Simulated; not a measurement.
# AlFe3 (Fm-3m): notebook

The runs below take AlFe3 through single point, with PBE.

All numbers are computed with an electronic-structure code; they aren't measurements. Logs are shortened: lines on timing, memory, paths and dates and some standing lists are left out, and cuts for length are marked.

## (1) Starting point

It takes space group Fm-3m (No. 225, cubic). The conventional cell has a = 5.774 Å, b = 5.774 Å, c = 5.774 Å, α = 90.00°, β = 90.00°, γ = 90.00°. Around Fe (site symmetry -43m) lie 4 Al at 2.50 Å and 4 Fe at 2.50 Å. Fe (site symmetry m-3m) has 8 Fe at 2.50 Å as nearest neighbours. Around Al (site symmetry m-3m) lie 8 Fe at 2.50 Å.

The cell comes from a database or a generator and needn't be the stable form of this composition.

## (2) Single point, PBE, collinear spin, program default start

The input, input.yaml:

```yaml
crystal:
  lattice:
    - [0.0, 2.8871421494, 2.8871421494]
    - [2.8871421494, 0.0, 2.8871421494]
    - [2.8871421494, 2.8871421494, 0.0]
  atoms:
    - { symbol: Fe, position: [0.75, 0.75, 0.75] }
    - { symbol: Fe, position: [0.25, 0.25, 0.25] }
    - { symbol: Fe, position: [0.5, 0.5, 0.5] }
    - { symbol: Al, position: [0.0, 0.0, 0.0] }
hamiltonian:
  xc: pbe
  pseudopotentials: { kind: paw }
magnetization:
  spin_polarized: true
  initial_magnetization: 0.0
  spin_locking: { lock_magnetization: hard }
kpoints:
  mp_grid: { grid: [7, 7, 7] }
scf:
  occupations: { method: fermi_dirac, width: 0.05 }
  lower_state_search: "off"
output:
  forces: true
  stress: true
  eigenvalues: true
```

Potentials or basis: built-in PAW.

Launch:

```sh
$ dft run input.yaml --threads 2 --pin off --max-ram 5632MiB --backend cpu --events-out ev --progress --plain --runs-dir out
```

Log:

```text
Warning: output.stress: scf.convergence.dr2_threshold = 1e-7 eV (the SCF's general default) is looser than the 4e-10 eV advised for a printed stress (1e-10 eV for each atom of the cell: 4). What an SCF threshold leaves in a stress goes as its square root, and in the free energy as the threshold itself, and one threshold admits the most on a small cell: of the crystals measured, under no hybrid functional and no lock of the moments, on runs that ended without the residual-converged pass, on stresses that held no estimate of that error, the worst erred by over 100 MPa in a component at 1e-7 eV an atom and by under 5 at 1e-10. Set scf.convergence.dr2_threshold to 4e-10 eV or tighter. The threshold is an SCF's pass mark: one that does not reach it within its budget of iterations ends unconverged, or closes short of it on a stop that the run arms, and scf.convergence.dr2_threshold's page says what that costs each kind of run
Warning: RAYON_NUM_THREADS=2 ignored (pool sized by the plan → 2); use --threads N
Engine: dft, x86_64-unknown-linux-gnu
Pseudopotentials: kind: paw
Pseudopotential: Fe, paw, valence charge 16, recommended cutoff 420 eV (normal), Fe.paw
Pseudopotential: Al, paw, valence charge 3, recommended cutoff 420 eV (normal), Al.paw
Functional definition: PBE
  parameter kappa = 0.804
  parameter beta = 0.06672455060314922
  exchange = pbe_x(kappa = kappa, mu = beta*pi^2/3)
  correlation = pbe_c(beta = beta)
Crystal: 4 atoms, lattice volume = 48.132 Å³
Basis set: ecut = 420 eV, 941 PW (Γ), exchange–correlation on 60×60×60 points (8 copies of the dense FFT grid, shifted against one another)
Bands: 31, of which v1, the nominal top of the filled ones, is band 26 counted from 1 (25 counted from 0)
Symmetry: 48 space group operations
Space group: Fm-3m (ITA 225), of the structure as read, at distance tolerance 3.6e-5 Å
k-points: 20 of 343
Non-local potential: Fe, projectors of the file, l = 0: 3, l = 1: 2, l = 2: 3, l = 3: 1
Non-local potential: Al, projectors of the file, l = 0: 2, l = 1: 2, l = 2: 1
PAW form: soft (Blöchl's): semilocal exchange-correlation on the pseudo side does not see the compensation charge
PAW one-centre angular grid: Fe, 590 points (default); XC on 64 Gauss nodes
PAW one-centre angular grid: Al, 110 points (default); XC on 64 Gauss nodes
Initial density: superposition of atomic densities (chi_scale 0.1, normalization cell, long waves kept (reshape's long-wave potential 0.00 eV rms))
Initial wavefunctions: pseudopotential atomic-orbital guess
Functional: x = pbe(κ = 0.804, μ = 0.2195149727645171), c = pbe(β = 0.06672455060314922)
SCF iter   1: F=—  HF=-13979.098776 eV  |F-HF|=—  |Δ(HF+E_count)|=         —  Δρ=4.26e-2 (↑4.26e-2 ↓4.26e-2)  dr2=2.51e0  dr2_m=0.00e0  M=0.000 μB ∫|m|=0.000 μB  β_m=0.30  ethr=3.10e-3  ⟨swp⟩=5.0  Hψ=2098  notcnv=0
preconditioner: auto → Kerker (q_TF=auto, 2.755 Å⁻¹)  [metal: Δε(μ)=0.024 eV  Ē_g=3.699 eV  σ=0.050 eV  W_gap=0.12  n_scr=14 (ndim 8)  ℏωp=27.8 eV  f_vac=0.000  D(μ)=11.22/eV (n_scr^D=228)]
spin=Collinear: Kerker preconditioning applied to the charge; magnetization (m = ρ↑ − ρ↓) channel mixes plain (no charge-response kernel on spin).
SCF iter   2: F=—  HF=-13979.220268 eV  |F-HF|=—  |Δ(HF+E_count)|=   1.21e-1  Δρ=7.60e-2 (↑7.60e-2 ↓7.60e-2)  dr2=1.13e1  dr2_m=0.00e0  M=0.000 μB ∫|m|=0.000 μB  β_m=0.15  ethr=3.10e-3  ⟨swp⟩=2.0  Hψ=1075  notcnv=0  recentre
SCF iter   3: F=—  HF=-13978.946289 eV  |F-HF|=—  |Δ(HF+E_count)|=   2.74e-1  Δρ=3.49e-2 (↑3.49e-2 ↓3.49e-2)  dr2=1.90e0  dr2_m=0.00e0  M=0.000 μB ∫|m|=0.000 μB  β_m=0.10  ethr=3.10e-3  ⟨swp⟩=2.2  Hψ=910  notcnv=0
SCF iter   4: F=—  HF=-13978.774074 eV  |F-HF|=—  |Δ(HF+E_count)|=   1.72e-1  Δρ=1.58e-2 (↑1.58e-2 ↓1.58e-2)  dr2=3.12e-1  dr2_m=0.00e0  M=0.000 μB ∫|m|=0.000 μB  β_m=0.07  ethr=3.10e-3  ⟨swp⟩=1.9  Hψ=829  notcnv=0
SCF iter   5: F=—  HF=-13978.698993 eV  |F-HF|=—  |Δ(HF+E_count)|=   7.51e-2  Δρ=1.00e-2 (↑1.00e-2 ↓1.00e-2)  dr2=1.72e-1  dr2_m=0.00e0  M=0.000 μB ∫|m|=0.000 μB  β_m=0.21  ethr=6.11e-4  ⟨swp⟩=1.9  Hψ=675  notcnv=0
SCF iter   6: F=—  HF=-13978.610199 eV  |F-HF|=—  |Δ(HF+E_count)|=   8.88e-2  Δρ=3.53e-3 (↑3.53e-3 ↓3.53e-3)  dr2=2.81e-2  dr2_m=0.00e0  M=0.000 μB ∫|m|=0.000 μB  β_m=0.35  ethr=3.37e-4  ⟨swp⟩=2.1  Hψ=1003  notcnv=0
SCF iter   7: F=—  HF=-13978.603962 eV  |F-HF|=—  |Δ(HF+E_count)|=   6.24e-3  Δρ=1.81e-3 (↑1.81e-3 ↓1.81e-3)  dr2=6.01e-3  dr2_m=0.00e0  M=0.000 μB ∫|m|=0.000 μB  β_m=0.57  ethr=5.51e-5  ⟨swp⟩=1.8  Hψ=689  notcnv=0
SCF iter   8: F=—  HF=-13978.600887 eV  |F-HF|=—  |Δ(HF+E_count)|=   3.08e-3  Δρ=8.38e-4 (↑8.38e-4 ↓8.38e-4)  dr2=1.16e-3  dr2_m=0.00e0  M=0.000 μB ∫|m|=0.000 μB  β_m=0.75  ethr=1.18e-5  ⟨swp⟩=2.0  Hψ=862  notcnv=0
SCF iter   9: F=—  HF=-13978.600920 eV  |F-HF|=—  |Δ(HF+E_count)|=   3.36e-5  Δρ=3.49e-4 (↑3.49e-4 ↓3.49e-4)  dr2=1.77e-4  dr2_m=0.00e0  M=0.000 μB ∫|m|=0.000 μB  β_m=0.88  ethr=2.28e-6  ⟨swp⟩=2.1  Hψ=840  notcnv=0
SCF iter  10: F=—  HF=-13978.600906 eV  |F-HF|=—  |Δ(HF+E_count)|=   1.42e-5  Δρ=4.30e-5 (↑4.30e-5 ↓4.30e-5)  dr2=1.78e-6  dr2_m=0.00e0  M=0.000 μB ∫|m|=0.000 μB  β_m=0.90  ethr=3.46e-7  ⟨swp⟩=1.0  Hψ=620  notcnv=0
SCF iter  11: F=—  HF=-13978.600917 eV  |F-HF|=—  |Δ(HF+E_count)|=   1.14e-5  Δρ=2.73e-5 (↑2.73e-5 ↓2.73e-5)  dr2=1.23e-6  dr2_m=0.00e0  M=0.000 μB ∫|m|=0.000 μB  β_m=0.95  ethr=3.49e-9  ⟨swp⟩=1.4  Hψ=655  notcnv=0
SCF iter  12: F=-13978.600917 eV  HF=-13978.600917 eV  |F-HF|=5.43e-8  |Δ(HF+E_count)|=   8.28e-8  Δρ=5.00e-6 (↑5.00e-6 ↓5.00e-6)  dr2=5.18e-8  dr2_m=0.00e0  M=0.000 μB ∫|m|=0.000 μB  ethr=1.96e-10  ⟨swp⟩=3.0  Hψ=2059  notcnv=0
SCF 1 converged in 12 iterations: F = -13978.600917 eV  dr2 = 5.18e-8
SCF converged after 12 iterations
Stability checked in part: among states of this total moment the steps that led to this state did not find it unstable. No probe was made; neither looks for a lower state of another moment (fixed_total_moment; see scf.lower_state_search)
Magnetization: 0.0000 μB (25.5000 up, 25.5000 down)
Absolute magnetization: 0.0000 μB (∫|ρ↑−ρ↓|)
Spin contamination: 0.0000 ħ² per cell (⟨S²⟩ above its minimum at these occupations)
Per-site moments (μB) at R_I (Å): [(0.0, 1.0313896088583474), (0.0, 1.0313896088583479), (0.0, 1.0313896088583476), (0.0, 1.0313896088583474)]
Free energy (F): -13978.600917 eV
Harris-Foulkes:  -13978.600917 eV  (|F-HF|=5.43e-8)
Internal energy: -13978.516584 eV  (E = F + TS)
E sigma→0 (E₀):  -13978.558750 eV
Entropy (-TS):   -0.084333 eV (-21.083 meV/atom)
Fermi energy:    15.707104 (↑ 15.707104, ↓ 15.707104) eV
--- Per-component energies (eV) ---
  E_band       = -737.763756
  E_kinetic    = 1079.917785
  E_local      = -7457.191936  (includes V_loc(G=0)·N_el)
  E_nonlocal   = 658.420686
  E_hartree    = 3180.647995
  E_xc         = -394.569249
  E_vxc        = -485.911214  (∫ρ·V_xc dr)
  E_paw        = -4561.797120  (= ΣΔE_a)
  E_vpaw       = -894.300085  (= ΣTr[D̂ρ^β])
  E_aug_tail   = 0.002554  (compensation charges beyond the density's cutoff)
  E_ewald      = -6483.947300
  E_smearing   = -0.084333  (= −TS)
  E_closure    = 0.000000  (closes the sum)
  Σ components = -13978.600917   (vs F -13978.600917, Δ=0.00e0)
--- Forces (eV/Å), atoms counted from 1 ---
  atom   1  Fe    -0.00000000     0.00000000     0.00000000
  atom   2  Fe    -0.00000000     0.00000000     0.00000000
  atom   3  Fe     0.00000000    -0.00000000     0.00000000
  atom   4  Al    -0.00000000     0.00000000    -0.00000000
  max |Σ_I F_I| component: 1.62e-17 eV/Å
--- Stress (GPa, compression-positive) ---
      -15.141317      -0.000000      -0.000000
       -0.000000     -15.141317       0.000000
        0.000000      -0.000000     -15.141317
  P = ⅓ Tr σ = -15.1413 GPa (-151.413 kbar)
--- Band table (eV; the first three rows and the last of 40) ---
  k-point 0 ↑: bands = ["-71.3118", "-71.0840", "-71.0784", "-37.3976", "-37.3976", "-37.3976", "-37.1849", "-37.1849", "-37.1849", "-37.1074", "-37.1074", "-37.1074", "6.2023", "12.4085", "12.4085", "12.6252", "12.6252", "12.6252", "13.6432", "13.6432", "13.6432", "15.5743", "15.5743", "15.5743", "15.7653", "15.7653", "16.0306", "16.0306", "21.4906", "21.4906", "21.4906"]
  k-point 1 ↑: bands = ["-71.3107", "-71.0843", "-71.0790", "-37.4007", "-37.4007", "-37.3987", "-37.1808", "-37.1808", "-37.1749", "-37.1169", "-37.1086", "-37.1086", "6.4913", "12.3347", "12.3347", "12.4360", "12.8734", "12.8734", "13.5661", "13.6211", "13.6211", "15.3161", "15.3943", "15.3943", "15.7416", "15.7416", "16.0520", "16.0520", "19.4089", "20.9125", "20.9125"]
  k-point 2 ↑: bands = ["-71.3085", "-71.0849", "-71.0807", "-37.4071", "-37.4071", "-37.3985", "-37.1714", "-37.1714", "-37.1550", "-37.1384", "-37.1116", "-37.1116", "7.3265", "11.7287", "12.3582", "12.3582", "13.2396", "13.2396", "13.2977", "13.6346", "13.6346", "14.9889", "15.0038", "15.0038", "15.7146", "15.7146", "16.0034", "16.0034", "17.4290", "20.5366", "20.5366"]
  k-point 19 ↓: bands = ["-71.3047", "-71.0849", "-71.0843", "-37.4301", "-37.4078", "-37.3938", "-37.1909", "-37.1401", "-37.1333", "-37.1317", "-37.1239", "-37.1230", "9.7541", "11.1253", "11.1790", "12.2361", "13.1400", "13.4624", "13.7388", "13.8123", "14.2328", "14.3976", "14.6773", "14.9658", "15.4376", "15.5779", "15.8735", "15.9409", "16.2784", "16.6392", "16.8421"]
```

It took 2.3 s on 2 threads of Intel Xeon Platinum 8259CL at 2.50GHz (Skylake/Cascade Lake), shared host; peak memory 0.38 GiB.

Results:

```
Free energy     : -13978.6009 eV
Pressure        : -15.1 GPa
Net moment      : 0.00 μB per cell
Absolute moment : 0.00 μB per cell
```

Caveat: the total moment is fixed, so each spin has its own Fermi level; the thresholds are loose for stress.

## (3) Single point, PBE, collinear spin, ferromagnetic start

The input, input.yaml:

```yaml
crystal:
  lattice:
    - [0.0, 2.8871421494, 2.8871421494]
    - [2.8871421494, 0.0, 2.8871421494]
    - [2.8871421494, 2.8871421494, 0.0]
  atoms:
    - { symbol: Fe, position: [0.75, 0.75, 0.75], spin: 0.7333333333 }
    - { symbol: Fe, position: [0.25, 0.25, 0.25], spin: 0.7333333333 }
    - { symbol: Fe, position: [0.5, 0.5, 0.5], spin: 0.7333333333 }
    - { symbol: Al, position: [0.0, 0.0, 0.0] }
hamiltonian:
  xc: pbe
  pseudopotentials: { kind: paw }
magnetization:
  spin_polarized: true
  initial_magnetization: 2.2
  spin_locking: { lock_magnetization: hard }
kpoints:
  mp_grid: { grid: [7, 7, 7] }
scf:
  occupations: { method: fermi_dirac, width: 0.05 }
  lower_state_search: "off"
output:
  forces: true
  stress: true
  eigenvalues: true
  write_density: true
  write_potential: true
  elf: true
  volumetric_format: npy
```

Potentials or basis: built-in PAW.

Launch:

```sh
$ dft run input.yaml --threads 2 --pin off --max-ram 5632MiB --backend cpu --events-out ev --progress --plain --runs-dir out
```

It took 6.3 s on 2 threads of Intel Xeon Platinum 8259CL at 2.50GHz (Skylake/Cascade Lake), shared host; peak memory 0.39 GiB.

It converged, with:

```
Free energy     : -13979.2080 eV
Pressure        : -11.3 GPa
Net moment      : 2.20 μB per cell
Absolute moment : 2.70 μB per cell
Site moments    : Fe +0.04, +2.19; Al -0.01 μB
```

Caveat: the total moment is fixed, so each spin has its own Fermi level; the thresholds are loose for stress.
